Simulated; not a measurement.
The system is FeI2.

```
I Fe
1.0
     4.04000    0.00000    0.00000
    -2.02000    3.49874    0.00000
     0.00000    0.00000    6.75000
I Fe
2 1
Direct
  0.66667 0.33333 0.75000
  0.33333 0.66667 0.25000
  0.00000 0.00000 0.00000
```

Base run:

- Program: an electronic-structure code
- Functional: r2SCAN
- Potentials or basis: all-electron LAPW, scalar-relativistic
- Cutoff: 203 eV
- Density cutoff: 810 eV
- Basis error allowed: 0.002 eV/atom
- k mesh: 8 × 8 × 4
- Occupations: fermi-dirac, width 0.05 eV
- Spin: collinear spin, ferromagnetic start
- Starting moments: [0.0, 0.0, 3.0] μB

Its results: pressure -0.6 GPa; net moment 4.00 μB per cell; site moments I +0.14; Fe +3.61 μB; largest force 0.534 eV/Å.

Task: After a change of settings the same cell gave: pressure -5.3 GPa; net moment 4.00 μB per cell; site moments I +0.20; Fe +3.47 μB; largest force 0.878 eV/Å. Which change was it?
A. functional from r2SCAN to PBEsol; basis error allowed from 0.002 eV/atom to 0.001 eV/atom
B. functional from r2SCAN to PBEsol; k mesh from 8 × 8 × 4 to 6 × 6 × 3
C. functional from r2SCAN to LDA
D. functional from r2SCAN to PBEsol

Result: C.

Caveats: the cell's inner coordinates are idealised or old, which leaves forces on the atoms.

Not every run made on this cell is shown here.

Wall time of the runs with 3 atoms in the input: LDA band structure, 18 s; PBEsol single point, 20 s; PBEsol band structure (2 runs), 21 to 62 s each; r2SCAN band structure, 4.8 min. They ran on 4 threads of various Arm Neoverse and Intel Xeon processors. The times give a sense of scale, and aren't a controlled comparison. The hosts were shared, so the times are rough. The program was a development build.
